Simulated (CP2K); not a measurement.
# Fe (P-1) in CP2K: convergence with eps default

Aim: find how far eps default must go before the results for Fe settle, at PBEsol. This setting moves, with any that are tied to it; all else stays.

All numbers are computed with CP2K 2026.2; they aren't measurements. Logs are shortened: lines on timing, memory, paths and dates and some standing lists are left out, and cuts for length are marked.

### Step 1. The cell of the first run

The typed cell holds 1 atom: a = 2.481 Å, b = 2.549 Å, c = 2.485 Å, α = 60.41°, β = 59.82°, γ = 59.41°.

This isn't the form of Fe at room conditions, which is bcc.

The cell isn't the ideal one: cell strained at random at fixed volume.

### Step 2. With eps default 1.0E-6

Contents of fe_converge.inp:

```
&GLOBAL
  PROJECT fe_converge
  RUN_TYPE ENERGY_FORCE
  PRINT_LEVEL LOW
&END GLOBAL
&FORCE_EVAL
  METHOD QS
  STRESS_TENSOR ANALYTICAL
  &DFT
    BASIS_SET_FILE_NAME BASIS_MOLOPT_UZH
    POTENTIAL_FILE_NAME POTENTIAL_UZH
    UKS T
    MULTIPLICITY 5
    &MGRID
      CUTOFF 500
      REL_CUTOFF 60
      NGRIDS 5
    &END MGRID
    &QS
      METHOD GPW
      EPS_DEFAULT 1.0E-6
    &END QS
    &KPOINTS
      SCHEME MONKHORST-PACK 10 10 10
      GAMMA_CENTERED T
      SYMMETRY T
      SYMMETRY_BACKEND SPGLIB
    &END KPOINTS
    &SCF
      SCF_GUESS ATOMIC
      EPS_SCF 1.0E-6
      MAX_SCF 150
      ADDED_MOS 11 15
      CHOLESKY OFF
      EPS_EIGVAL 1.0E-7
      &DIAGONALIZATION ON
        ALGORITHM STANDARD
      &END DIAGONALIZATION
      &MIXING ON
        METHOD PULAY_MIXING
        ALPHA 0.4
        BETA 1.5
        NBUFFER 6
      &END MIXING
      &SMEAR ON
        METHOD FERMI_DIRAC
        ELECTRONIC_TEMPERATURE [K] 580.226
      &END SMEAR
    &END SCF
    &XC
      &XC_FUNCTIONAL
        &PBE
          PARAMETRIZATION PBESOL
        &END PBE
      &END XC_FUNCTIONAL
    &END XC
    &PRINT
      &KPOINTS ON
      &END KPOINTS
      &MULLIKEN ON
      &END MULLIKEN
      &MO ON
        ENERGIES T
        OCCUPATION_NUMBERS T
        &EACH
          QS_SCF 0
        &END EACH
        ADD_LAST NUMERIC
      &END MO
    &END PRINT
  &END DFT
  &SUBSYS
    &CELL
      ABC 2.4807053031 2.5487918239 2.4847163598
      ALPHA_BETA_GAMMA 60.4116732591 59.8214071061 59.4138699287
      PERIODIC XYZ
    &END CELL
    &COORD
      Fe  -0.0234203972 0.0102259567 0.0545809507
    &END COORD
    &KIND Fe
      BASIS_SET DZVP-MOLOPT-PBE-GTH-q16
      POTENTIAL GTH-PBE-q16
      MAGNETIZATION 3.0
    &END KIND
    &PRINT
      &ATOMIC_COORDINATES ON
      &END ATOMIC_COORDINATES
      &CELL ON
      &END CELL
      &SYMMETRY ON
      &END SYMMETRY
    &END PRINT
  &END SUBSYS
  &PRINT
    &FORCES ON
    &END FORCES
    &STRESS_TENSOR ON
    &END STRESS_TENSOR
  &END PRINT
&END FORCE_EVAL
```

Potentials or basis: POTENTIAL_UZH Fe GTH-PBE-q16; DZVP-MOLOPT-PBE-GTH basis.

Started as:

```sh
OMP_NUM_THREADS=1 cp2k.psmp -i fe_converge.inp -o fe_converge.out
```

fe_converge.out:

```text

 CP2K| version string:                                       CP2K version 2026.2
 CP2K| Input file name                                           fe_converge.inp

 GLOBAL| Force Environment number                                              1
 GLOBAL| Basis set file name                                    BASIS_MOLOPT_UZH
 GLOBAL| Potential file name                                       POTENTIAL_UZH
 GLOBAL| MM Potential file name                                     MM_POTENTIAL
 GLOBAL| Coordinate file name                                      __STD_INPUT__
 GLOBAL| Method name                                                        CP2K
 GLOBAL| Project name                                                fe_converge
 GLOBAL| Run type                                                   ENERGY_FORCE
 GLOBAL| FFT library                                                       FFTW3
[... 8 lines left out ...]
 GLOBAL| CPU model name                                                  UNKNOWN

 CELL| Volume [angstrom^3]:                                            11.077537
 CELL| Vector a [angstrom]:       2.481     0.000     0.000   |a| =     2.480705
 CELL| Vector b [angstrom]:       1.297     2.194     0.000   |b| =     2.548792
 CELL| Vector c [angstrom]:       1.249     0.687     2.035   |c| =     2.484716
 CELL| Angle (b,c), alpha [degree]:                                    60.411673
 CELL| Angle (a,c), beta  [degree]:                                    59.821407
 CELL| Angle (a,b), gamma [degree]:                                    59.413870
 CELL| Numerically orthorhombic:                                              NO
 CELL| Periodicity                                                           XYZ

 CELL_REF| Volume [angstrom^3]:                                        11.077537
 CELL_REF| Vector a [angstrom     2.481     0.000     0.000   |a| =     2.480705
 CELL_REF| Vector b [angstrom     1.297     2.194     0.000   |b| =     2.548792
 CELL_REF| Vector c [angstrom     1.249     0.687     2.035   |c| =     2.484716
 CELL_REF| Angle (b,c), alpha [degree]:                                60.411673
 CELL_REF| Angle (a,c), beta  [degree]:                                59.821407
 CELL_REF| Angle (a,b), gamma [degree]:                                59.413870
[... 168 lines left out ...]
  Total energy:                                              -123.42070431000273
  Total energy (extrapolated to T->0):                       -123.42049044054539

 MO| ALPHA EIGENVALUES AND OCCUPATION NUMBERS FOR K POINT 1
 MO|
 MO|  Index      Eigenvalue [a.u.]        Eigenvalue [eV]             Occupation
 MO|      1              -2.718234             -73.966919               1.000000
 MO|      2              -1.480478             -40.285846               1.000000
 MO|      3              -1.467754             -39.939629               1.000000
 MO|      4              -1.467068             -39.920938               1.000000
 MO|      5               0.321434               8.746652               1.000000
 MO|      6               0.420010              11.429040               1.000000
[... 367 lines left out ...]
 MO|     20               2.900736              78.933032               0.000000
 MO|     21               2.924760              79.586780               0.000000
 MO| Sum:                                                               6.045325
 MO| E(Fermi):            0.520531 a.u.         14.164379 eV
 MO| Band gap:            0.095049 a.u.          2.586424 eV

 [... the levels of further k-points ...]

  Integrated spin density:                                          2.4481231034
  Integrated absolute spin density:                                 2.5062292799

 !-----------------------------------------------------------------------------!
                     Mulliken Population Analysis

 #  Atom  Element  Kind  Atomic population (alpha,beta) Net charge  Spin moment
       1     Fe       1         9.224099     6.775901    -0.000000     2.448198
 # Total charge and spin        9.224099     6.775901    -0.000000     2.448198

 !-----------------------------------------------------------------------------!

 ENERGY| Total FORCE_EVAL ( QS ) energy [hartree]           -123.420705527196574

 FORCES| Atomic forces [hartree/bohr]
 FORCES|   Atom     x               y               z               |f|
 FORCES|      1  1.59660285E-04 -1.67053539E-04  3.99104367E-05   2.34501886E-04
 FORCES| Sum     1.59660285E-04 -1.67053539E-04  3.99104367E-05
 FORCES| Total atomic force                                       2.34501886E-04

 STRESS| Analytical stress tensor [bar]
 STRESS|                        x                   y                   z
 STRESS|      x        8.98170072841E+04   1.83354829425E+04  -1.32862234980E+04
 STRESS|      y        1.83354829425E+04   8.68778837254E+04  -8.03558047283E+03
 STRESS|      z       -1.32862234980E+04  -8.03558047283E+03   9.18455138025E+04
 STRESS| 1/3 Trace                                             8.95134682707E+04
 STRESS| Determinant                                           6.68582791370E+14

 STRESS| Eigenvectors and eigenvalues of the analytical stress tensor [bar]
 STRESS|                        1                   2                   3
 STRESS| Eigenvalues   6.93606702512E+04   8.28889328396E+04   1.16290801721E+05
 STRESS|      x          -0.720194486955      0.252647650903      0.646133937703
 STRESS|      y           0.668157617911      0.503318626556      0.547937731672
 STRESS|      z          -0.186776065348      0.826341046212     -0.531295752626
```

Wall time 1.9 min (1 thread of Arm Neoverse V1, shared host); peak memory 0.28 GiB.

Results:

```
Free energy     : -3358.4482 eV
Pressure        : 9.0 GPa
Net moment      : 2.45 μB per cell
Absolute moment : 2.51 μB per cell
Site moments    : Fe +2.45 μB
```

### Step 3. With eps default 1.0E-7

fe_converge.inp, as its differences from that of step 2:

```diff
@@ -20,3 +20,3 @@
       METHOD GPW
-      EPS_DEFAULT 1.0E-6
+      EPS_DEFAULT 1.0E-7
     &END QS
```

Potentials or basis: POTENTIAL_UZH Fe GTH-PBE-q16; DZVP-MOLOPT-PBE-GTH basis.

Started as:

```sh
OMP_NUM_THREADS=1 cp2k.psmp -i fe_converge.inp -o fe_converge.out
```

It took 2.3 min on 1 thread of Arm Neoverse V1, shared host; peak memory 0.29 GiB.

Results:

```yaml
Free_energy: -3358.4547 eV
Pressure: 8.2 GPa
Net_moment: 2.45 μB per cell
Absolute_moment: 2.51 μB per cell
Site_moments: Fe +2.45 μB
```

### Step 4. With eps default 1.0E-8

fe_converge.inp, as its differences from that of step 3:

```diff
@@ -20,3 +20,3 @@
       METHOD GPW
-      EPS_DEFAULT 1.0E-7
+      EPS_DEFAULT 1.0E-8
     &END QS
```

Started as:

```sh
OMP_NUM_THREADS=1 cp2k.psmp -i fe_converge.inp -o fe_converge.out
```

Run time: 2.6 min. Hardware: 1 thread of Arm Neoverse V1, shared host; peak memory 0.3 GiB.

What came out:

- Free energy: -3358.4552 eV
- Pressure: 8.1 GPa
- Net moment: 2.45 μB per cell
- Absolute moment: 2.51 μB per cell
- Site moments: Fe +2.45 μB

### Step 5. With eps default 1.0E-9

fe_converge.inp, as its differences from that of step 4:

```diff
@@ -20,3 +20,3 @@
       METHOD GPW
-      EPS_DEFAULT 1.0E-8
+      EPS_DEFAULT 1.0E-9
     &END QS
```

Started as:

```sh
OMP_NUM_THREADS=1 cp2k.psmp -i fe_converge.inp -o fe_converge.out
```

Run time: 3.1 min. Hardware: 1 thread of Arm Neoverse V1, shared host; peak memory 0.31 GiB.

What came out:

| Item | Value |
| --- | --- |
| Free energy | -3358.4553 eV |
| Pressure | 8.1 GPa |
| Net moment | 2.45 μB per cell |
| Absolute moment | 2.51 μB per cell |
| Site moments | Fe +2.45 μB |

### Step 6. With eps default 1.0E-10

fe_converge.inp, as its differences from that of step 5:

```diff
@@ -20,3 +20,3 @@
       METHOD GPW
-      EPS_DEFAULT 1.0E-9
+      EPS_DEFAULT 1.0E-10
     &END QS
```

Potentials or basis: POTENTIAL_UZH Fe GTH-PBE-q16; DZVP-MOLOPT-PBE-GTH basis.

Started as:

```sh
OMP_NUM_THREADS=1 cp2k.psmp -i fe_converge.inp -o fe_converge.out
```

It took 3.7 min on 1 thread of Arm Neoverse V1, shared host; peak memory 0.32 GiB.

Results (log left out):

```
Free energy     : -3358.4553 eV
Pressure        : 8.1 GPa
Net moment      : 2.45 μB per cell
Absolute moment : 2.51 μB per cell
Site moments    : Fe +2.45 μB
```

### Step 7. With eps default 1.0E-11

fe_converge.inp, as its differences from that of step 6:

```diff
@@ -20,3 +20,3 @@
       METHOD GPW
-      EPS_DEFAULT 1.0E-10
+      EPS_DEFAULT 1.0E-11
     &END QS
```

Started as:

```sh
OMP_NUM_THREADS=1 cp2k.psmp -i fe_converge.inp -o fe_converge.out
```

Run time: 4.2 min. Hardware: 1 thread of Arm Neoverse V1, shared host; peak memory 0.33 GiB.

The run converged. Its results:

```yaml
Free_energy: -3358.4553 eV
Pressure: 8.1 GPa
Net_moment: 2.45 μB per cell
Absolute_moment: 2.51 μB per cell
Site_moments: Fe +2.45 μB
```

### Step 8. With eps default 1.0E-12

fe_converge.inp, as its differences from that of step 7:

```diff
@@ -20,3 +20,3 @@
       METHOD GPW
-      EPS_DEFAULT 1.0E-11
+      EPS_DEFAULT 1.0E-12
     &END QS
```

Started as:

```sh
OMP_NUM_THREADS=1 cp2k.psmp -i fe_converge.inp -o fe_converge.out
```

Run time: 4.6 min. Hardware: 1 thread of Arm Neoverse V1, shared host; peak memory 0.34 GiB.

Results (log left out):

- Free energy: -3358.4553 eV
- Pressure: 8.1 GPa
- Net moment: 2.45 μB per cell
- Absolute moment: 2.51 μB per cell
- Site moments: Fe +2.45 μB

### Step 9. Result

```tsv
eps default	energy less the tightest run, at zero smearing (meV/atom)	pressure (GPa)	SCF cycles	CPU time (s)	peak memory (GiB)
1.0E-6	7.07	8.95	15	110	0.28
1.0E-7	0.60	8.16	15	140	0.29
1.0E-8	0.04	8.08	15	160	0.3
1.0E-9	0.00	8.07	15	180	0.31
1.0E-10	0.00	8.07	15	220	0.32
1.0E-11	0.00	8.07	15	250	0.33
1.0E-12	0.00	8.07	15	270	0.34
```

Against the tightest run, the energy stays within 1 meV/atom from 1.0E-7 on; the pressure stays within 0.1 GPa from 1.0E-7 on. The tightest run that finished is the yardstick and may itself not be fully converged.

Caveats: the potentials were made for another functional, which shifts forces and pressure; the basis of atomic orbitals isn't converged, which shifts pressures, moduli and gaps.
